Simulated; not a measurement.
# TaRu (Cmmm): a series of runs

One crystal, TaRu, is run at these levels: PBEsol; tasks: single point, equation of state.

All numbers are computed with an electronic-structure code; they aren't measurements. Logs are shortened: lines on timing, memory, paths and dates and some standing lists are left out, and cuts for length are marked.

**1. The structure**

The structure is orthorhombic, space group Cmmm (No. 65). The conventional cell has a = 3.308 Å, b = 4.683 Å, c = 4.162 Å, α = 90.00°, β = 90.00°, γ = 90.00°. Ta (site symmetry mmm) has 4 Ru at 2.66 Å and 4 Ta at 2.87 Å as nearest neighbours. Around Ru (site symmetry mmm) lie 4 Ta at 2.66 Å and 4 Ru at 2.87 Å.

The cell comes from a database or a generator and needn't be the stable form of this composition.

**2. Single point, PBEsol, 15.16 Å³/atom (volume scaled by 0.94)**

Input file input.yaml:

```yaml
crystal:
  lattice:
    - [1.6203549333, -2.2938115668, 0.0]
    - [1.6203549333, 2.2938115668, 0.0]
    - [0.0, 0.0, 4.0774517494]
  atoms:
    - { symbol: Ta, position: [0.5, 0.5, 0.5] }
    - { symbol: Ru, position: [0.0, 0.0, 0.0] }
kpoints:
  mp_grid: { grid: [10, 10, 7] }
scf:
  occupations: { method: fermi_dirac, width: 0.05 }
hamiltonian:
  xc: pbesol
  pseudopotentials: { kind: all_electron, lapw: { basis_error: 0.001 } }
output:
  forces: true
  stress: true
  eigenvalues: true
```

Potentials or basis: all-electron LAPW, scalar-relativistic.

Launch:

```bash
$ dft run input.yaml --threads 1 --pin off --max-ram 3072MiB --backend cpu --events-out ev --progress --plain --runs-dir out
```

Output:

```text
Warning: RAYON_NUM_THREADS=1 ignored (pool sized by the plan → 1); use --threads N
LAPW: plane waves up to 9.031 Å⁻¹, error target 1.0e-3 eV per atom; small_component_spin mean_spin; Ru in spheres of 1.264 Å, 32 of its electrons in bands, Dirac shells []; Ta in spheres of 1.341 Å, 43 of its electrons in bands, Dirac shells [] (how accurate: hamiltonian.pseudopotentials.lapw.basis_error, Limitations)
Engine: dft, x86_64-unknown-linux-gnu
Pseudopotentials: kind: all_electron
Pseudopotential: Ta, LAPW, valence charge 43, lapw/all_electron/scalar/gaussian/Ta, Koelling and Harmon's equation, gaussian nucleus
Pseudopotential: Ru, LAPW, valence charge 32, lapw/all_electron/scalar/gaussian/Ru, Koelling and Harmon's equation, gaussian nucleus
Functional definition: PBEsol
  exchange = pbesol_x
  correlation = pbesol_c
Crystal: 2 atoms, lattice volume = 30.310 Å³
Basis set: ecut = 310.7483608643175 eV, 365 PW (Γ), exchange–correlation at level 2
Bands: 45, of which v1, the nominal top of the filled ones, is band 38 counted from 1 (37 counted from 0)
Symmetry: 8 space group operations
Space group: Cmmm (ITA 65), of the structure as read, at distance tolerance 3.1e-5 Å
k-points: 124 of 700
Non-local potential: Ta, projectors of the file, none
Non-local potential: Ru, projectors of the file, none
Initial density: superposition of atomic densities (chi_scale 0.1, normalization cell, long waves kept (reshape's long-wave potential 0.00 eV rms))
Initial wavefunctions: plane waves of lowest kinetic energy (no species holds an atomic orbital)
Functional: x = pbesol(κ = 0.804, μ = 0.12345679012345678), c = pbesol(β = 0.046)
iter 1 solved again at ethr=5.09e-3 eV; its pass at ethr=1.00e-1 eV (dr2=3.82e0 eV) is discarded
SCF iter   1: F=—  HF=-547677.918193 eV  |F-HF|=—  |Δ(HF+E_count)|=         —  Δρ=8.35e-2  dr2=3.82e0  ethr=5.09e-3  ⟨swp⟩=2.0  Hψ=33289  notcnv=0
preconditioner: auto → Kerker (q_TF=auto, 3.173 Å⁻¹)  [metal: Δε(μ)=0.023 eV  Ē_g=25.337 eV  σ=0.050 eV  W_gap=0.11  n_scr=22 (ndim 8)  ℏωp=42.1 eV  f_vac=0.000  D(μ)=1.72/eV (n_scr^D=22)]
SCF iter   2: F=—  HF=-547678.033414 eV  |F-HF|=—  |Δ(HF+E_count)|=   1.15e-1  Δρ=8.65e-2  dr2=5.58e0  ethr=5.09e-3  ⟨swp⟩=2.2  Hψ=15910  notcnv=0  defer=1
iter 3 solved again at ethr=2.30e-4 eV; its pass at ethr=5.09e-3 eV (dr2=1.73e-1 eV) is discarded
SCF iter   3: F=—  HF=-547676.665605 eV  |F-HF|=—  |Δ(HF+E_count)|=    1.37e0  Δρ=2.22e-2  dr2=1.73e-1  ethr=2.30e-4  ⟨swp⟩=2.0  Hψ=26823  notcnv=0
SCF iter   4: F=—  HF=-547676.612250 eV  |F-HF|=—  |Δ(HF+E_count)|=         —  Δρ=8.70e-3  dr2=3.08e-2  ethr=2.30e-4  ⟨swp⟩=2.0  Hψ=16580  notcnv=0
the basis was enlarged: its passes take 531.7 KiB over the memory plan, 1 of 1 planned eigensolver slots
SCF iter   5: F=—  HF=-547676.600140 eV  |F-HF|=—  |Δ(HF+E_count)|=   1.21e-2  Δρ=5.34e-3  dr2=1.05e-2  ethr=4.10e-5  ⟨swp⟩=2.0  Hψ=16479  notcnv=0
SCF iter   6: F=—  HF=-547676.602491 eV  |F-HF|=—  |Δ(HF+E_count)|=   2.35e-3  Δρ=3.82e-3  dr2=7.28e-3  ethr=1.39e-5  ⟨swp⟩=2.0  Hψ=16462  notcnv=0
SCF iter   7: F=—  HF=-547676.600221 eV  |F-HF|=—  |Δ(HF+E_count)|=   2.27e-3  Δρ=1.14e-3  dr2=4.84e-4  ethr=9.71e-6  ⟨swp⟩=2.0  Hψ=15770  notcnv=0
SCF iter   8: F=—  HF=-547676.600116 eV  |F-HF|=—  |Δ(HF+E_count)|=   1.05e-4  Δρ=3.47e-4  dr2=4.46e-5  ethr=6.45e-7  ⟨swp⟩=2.0  Hψ=16479  notcnv=0
SCF iter   9: F=—  HF=-547676.600106 eV  |F-HF|=—  |Δ(HF+E_count)|=   9.04e-6  Δρ=1.50e-4  dr2=1.32e-5  ethr=5.95e-8  ⟨swp⟩=2.0  Hψ=16479  notcnv=0
SCF iter  10: F=—  HF=-547676.600105 eV  |F-HF|=—  |Δ(HF+E_count)|=   1.24e-6  Δρ=9.38e-5  dr2=6.83e-6  ethr=1.76e-8  ⟨swp⟩=2.0  Hψ=16479  notcnv=0
SCF iter  11: F=—  HF=-547676.600104 eV  |F-HF|=—  |Δ(HF+E_count)|=   8.82e-7  Δρ=2.76e-5  dr2=7.15e-7  ethr=9.10e-9  ⟨swp⟩=2.0  Hψ=16479  notcnv=0
SCF iter  12: F=-547676.600104 eV  HF=-547676.600104 eV  |F-HF|=1.17e-7  |Δ(HF+E_count)|=   7.46e-8  Δρ=1.15e-5  dr2=9.60e-8  ethr=9.54e-10  ⟨swp⟩=2.0  Hψ=16479  notcnv=0
SCF 1 converged in 12 iterations: F = -547676.600104 eV  dr2 = 9.60e-8
SCF converged after 12 iterations
Free energy (F): -547676.600104 eV
Harris-Foulkes:  -547676.600104 eV  (|F-HF|=1.17e-7)
Internal energy: -547676.582638 eV  (E = F + TS)
E sigma→0 (E₀):  -547676.591371 eV
Entropy (-TS):   -0.017467 eV (-8.733 meV/atom)
Fermi energy:    26.602044 eV
--- Per-component energies (eV) ---
  E_band       = -8946.024202
  E_kinetic    = 601894.708728
  E_xc         = -12076.649195
  E_electrostatic = -1137494.642171  (all electrons and nuclei)
  E_smearing   = -0.017467  (= −TS)
  E_closure    = 0.000000  (closes the sum)
  E_atoms      = -547655.755643  (free atoms, spherical and without spin; not in F)
  Σ components = -547676.600104   (vs F -547676.600104, Δ=0.00e0)
  Basis errors (estimates in eV, not in F): energy 3.0e-4 per atom: plane waves 2.5e-4 (1.3e-4 summed), levels above the bands 4.7e-98, relativity 4.2e-8, radial functions 4.5e-5, core shells 2.1e-7; eigenvalues (radial functions only) 1.7e-6; not estimated: angular momenta, meshes, grids; target (lapw.basis_error) 1.0e-3; muffin-tin radii Ru 1.264 Å, Ta 1.341 Å
--- Forces (eV/Å), atoms counted from 1 ---
  atom   1  Ta     0.00000000     0.00000000     0.00000000
  atom   2  Ru     0.00000000     0.00000000     0.00000000
  max |Σ_I F_I| component: 3.16e-30 eV/Å
--- Stress (GPa, compression-positive) ---
        8.425580       0.000000       0.000000
        0.000000       3.488441       0.000000
        0.000000       0.000000       9.710456
  P = ⅓ Tr σ = 7.2082 GPa (72.082 kbar)
--- Band table (eV; the first three rows and the last of 124) ---
  k-point 0: bands = ["-416.5826", "-416.5475", "-416.4927", "-368.0392", "-368.0161", "-368.0112", "-242.9380", "-242.9003", "-242.8880", "-242.8691", "-242.8390", "-189.8184", "-189.8177", "-189.7900", "-189.7887", "-189.7790", "-46.0628", "-41.1292", "-16.2354", "-15.9733", "-15.7667", "-7.7321", "-7.2406", "-7.0602", "7.0875", "7.1066", "7.1136", "7.1229", "7.1280", "7.1321", "7.1918", "18.0892", "20.6914", "22.6119", "23.7043", "24.8427", "26.2277", "26.2383", "27.6805", "29.3285", "30.3676", "30.5557", "33.1461", "37.8765", "40.2210"]
  k-point 1: bands = ["-416.5826", "-416.5475", "-416.4927", "-368.0392", "-368.0161", "-368.0112", "-242.9380", "-242.9003", "-242.8880", "-242.8691", "-242.8390", "-189.8184", "-189.8177", "-189.7900", "-189.7887", "-189.7790", "-46.0623", "-41.1301", "-16.2271", "-15.9719", "-15.7667", "-7.7541", "-7.2456", "-7.0600", "7.0869", "7.1065", "7.1134", "7.1231", "7.1271", "7.1313", "7.1915", "18.3630", "20.8199", "22.7086", "23.9435", "24.9331", "26.0414", "26.2028", "27.1005", "28.9610", "30.1349", "30.4375", "32.3578", "38.3058", "40.7244"]
  k-point 2: bands = ["-416.5826", "-416.5475", "-416.4927", "-368.0392", "-368.0161", "-368.0112", "-242.9380", "-242.9003", "-242.8880", "-242.8691", "-242.8390", "-189.8184", "-189.8177", "-189.7900", "-189.7887", "-189.7790", "-46.0612", "-41.1321", "-16.2083", "-15.9687", "-15.7665", "-7.8033", "-7.2567", "-7.0595", "7.0855", "7.1062", "7.1129", "7.1233", "7.1252", "7.1297", "7.1910", "19.1124", "21.1002", "22.9666", "24.6006", "25.1660", "25.5908", "25.8987", "26.1249", "27.9398", "29.6838", "30.1955", "30.7327", "39.4390", "41.9704"]
  k-point 123: bands = ["-416.5826", "-416.5475", "-416.4927", "-368.0392", "-368.0161", "-368.0112", "-242.9380", "-242.9003", "-242.8880", "-242.8691", "-242.8390", "-189.8184", "-189.8176", "-189.7900", "-189.7887", "-189.7790", "-45.9927", "-41.0052", "-16.2258", "-16.1579", "-16.1168", "-8.2520", "-7.7552", "-7.6224", "7.0805", "7.1022", "7.1091", "7.1195", "7.1250", "7.1554", "7.1734", "22.0469", "22.4512", "22.4677", "23.7354", "24.1537", "25.6493", "27.0542", "27.8841", "28.6006", "33.5490", "33.7795", "34.7931", "35.4766", "37.8024"]
```

It took 59 s on 1 thread of Intel Xeon Platinum 8259CL at 2.50GHz (Skylake/Cascade Lake), shared host; peak memory 0.71 GiB.

Results:

| Item | Value |
| --- | --- |
| Free energy | -547676.6001 eV |
| Pressure | 7.2 GPa |
| Band gap on the k mesh | none (metal or under the smearing width) |

**3. Single point, PBEsol, 15.48 Å³/atom (volume scaled by 0.96)**

input.yaml, as its differences from that of step 2:

```diff
@@ -2,5 +2,5 @@
   lattice:
-    - [1.6203549333, -2.2938115668, 0.0]
-    - [1.6203549333, 2.2938115668, 0.0]
-    - [0.0, 0.0, 4.0774517494]
+    - [1.6317662595, -2.3099657016, 0.0]
+    - [1.6317662595, 2.3099657016, 0.0]
+    - [0.0, 0.0, 4.1061671444]
   atoms:
```

Potentials or basis: all-electron LAPW, scalar-relativistic.

Launch:

```bash
$ dft run input.yaml --threads 1 --pin off --max-ram 3072MiB --backend cpu --events-out ev --progress --plain --runs-dir out
```

Run time: 58 s. Hardware: 1 thread of Intel Xeon Platinum 8259CL at 2.50GHz (Skylake/Cascade Lake), shared host; peak memory 0.7 GiB.

It converged, with:

| Property | Result |
| --- | --- |
| Free energy | -547676.6170 eV |
| Pressure | 1.3 GPa |
| Band gap on the k mesh | none (metal or under the smearing width) |

**4. Single point, PBEsol, 15.80 Å³/atom (volume scaled by 0.98)**

input.yaml, as its differences from that of step 3:

```diff
@@ -2,5 +2,5 @@
   lattice:
-    - [1.6317662595, -2.3099657016, 0.0]
-    - [1.6317662595, 2.3099657016, 0.0]
-    - [0.0, 0.0, 4.1061671444]
+    - [1.6430201756, -2.325897003, 0.0]
+    - [1.6430201756, 2.325897003, 0.0]
+    - [0.0, 0.0, 4.1344864334]
   atoms:
```

Launch:

```bash
$ dft run input.yaml --threads 1 --pin off --max-ram 3072MiB --backend cpu --events-out ev --progress --plain --runs-dir out
```

Run time: 63 s. Hardware: 1 thread of Intel Xeon Platinum 8259CL at 2.50GHz (Skylake/Cascade Lake), shared host; peak memory 0.69 GiB.

The run converged. Its results:

```yaml
Free_energy: -547676.6115 eV
Pressure: -4.0 GPa
Band_gap_on_the_k_mesh: none (metal or under the smearing width)
```

**5. Single point, PBEsol, 16.12 Å³/atom**

input.yaml, as its differences from that of step 4:

```diff
@@ -2,5 +2,5 @@
   lattice:
-    - [1.6430201756, -2.325897003, 0.0]
-    - [1.6430201756, 2.325897003, 0.0]
-    - [0.0, 0.0, 4.1344864334]
+    - [1.654122, -2.341613, 0.0]
+    - [1.654122, 2.341613, 0.0]
+    - [0.0, 0.0, 4.162423]
   atoms:
```

Launch:

```bash
$ dft run input.yaml --threads 1 --pin off --max-ram 3072MiB --backend cpu --events-out ev --progress --plain --runs-dir out
```

Wall time 61 s (1 thread of Intel Xeon Platinum 8259CL at 2.50GHz (Skylake/Cascade Lake), shared host); peak memory 0.7 GiB.

Results (log left out):

```
Free energy            : -547676.5858 eV
Pressure               : -8.7 GPa
Band gap on the k mesh : none (metal or under the smearing width)
```

**6. Single point, PBEsol, 16.44 Å³/atom (volume scaled by 1.02)**

input.yaml, as its differences from that of step 5:

```diff
@@ -2,5 +2,5 @@
   lattice:
-    - [1.654122, -2.341613, 0.0]
-    - [1.654122, 2.341613, 0.0]
-    - [0.0, 0.0, 4.162423]
+    - [1.6650767696, -2.3571208228, 0.0]
+    - [1.6650767696, 2.3571208228, 0.0]
+    - [0.0, 0.0, 4.1899895186]
   atoms:
```

Potentials or basis: all-electron LAPW, scalar-relativistic.

Launch:

```bash
$ dft run input.yaml --threads 1 --pin off --max-ram 3072MiB --backend cpu --events-out ev --progress --plain --runs-dir out
```

Wall time 62 s (1 thread of Intel Xeon Platinum 8259CL at 2.50GHz (Skylake/Cascade Lake), shared host); peak memory 0.7 GiB.

The run converged. Its results:

* Free energy: -547676.5421 eV
* Pressure: -12.9 GPa
* Band gap on the k mesh: none (metal or under the smearing width)

**7. Single point, PBEsol, 16.77 Å³/atom (volume scaled by 1.04)**

input.yaml, as its differences from that of step 6:

```diff
@@ -2,5 +2,5 @@
   lattice:
-    - [1.6650767696, -2.3571208228, 0.0]
-    - [1.6650767696, 2.3571208228, 0.0]
-    - [0.0, 0.0, 4.1899895186]
+    - [1.6758892594, -2.3724272311, 0.0]
+    - [1.6758892594, 2.3724272311, 0.0]
+    - [0.0, 0.0, 4.2171980051]
   atoms:
```

Launch:

```bash
$ dft run input.yaml --threads 1 --pin off --max-ram 3072MiB --backend cpu --events-out ev --progress --plain --runs-dir out
```

Wall time 73 s (1 thread of Intel Xeon Platinum 8259CL at 2.50GHz (Skylake/Cascade Lake), shared host); peak memory 0.7 GiB.

Results (log left out):

```yaml
Free_energy: -547676.4823 eV
Pressure: -16.7 GPa
Band_gap_on_the_k_mesh: none (metal or under the smearing width)
```

**8. Single point, PBEsol, 17.09 Å³/atom (volume scaled by 1.06)**

input.yaml, as its differences from that of step 7:

```diff
@@ -2,5 +2,5 @@
   lattice:
-    - [1.6758892594, -2.3724272311, 0.0]
-    - [1.6758892594, 2.3724272311, 0.0]
-    - [0.0, 0.0, 4.2171980051]
+    - [1.6865640011, -2.38753864, 0.0]
+    - [1.6865640011, 2.38753864, 0.0]
+    - [0.0, 0.0, 4.2440598631]
   atoms:
```

Launch:

```bash
$ dft run input.yaml --threads 1 --pin off --max-ram 3072MiB --backend cpu --events-out ev --progress --plain --runs-dir out
```

Wall time 69 s (1 thread of Intel Xeon Platinum 8259CL at 2.50GHz (Skylake/Cascade Lake), shared host); peak memory 0.68 GiB.

It converged, with:

* Free energy: -547676.4081 eV
* Pressure: -20.1 GPa
* Band gap on the k mesh: none (metal or under the smearing width)

**9. Equation of state, PBEsol**

Potentials or basis: all-electron LAPW, scalar-relativistic.

No new run: the results of the series are fitted here.

What came out:

```
Equilibrium volume                        : 15.55 Å³/atom
Bulk modulus at fixed shape and positions : 262 GPa
Pressure derivative of the bulk modulus   : 4.4
```

Energy against volume, from the lowest point:
```tsv
volume (Å³/atom)	energy (meV/atom)
15.155	8.46
15.477	0.00
15.800	2.78
16.122	15.62
16.445	37.46
16.767	67.36
17.090	104.47
```

Caveat: the cell was scaled at fixed shape and fractional positions, which overstates the stiffness of a crystal with free parameters, most of all of layers and chains. Spin-orbit coupling is left out, which matters for the levels of Ta.
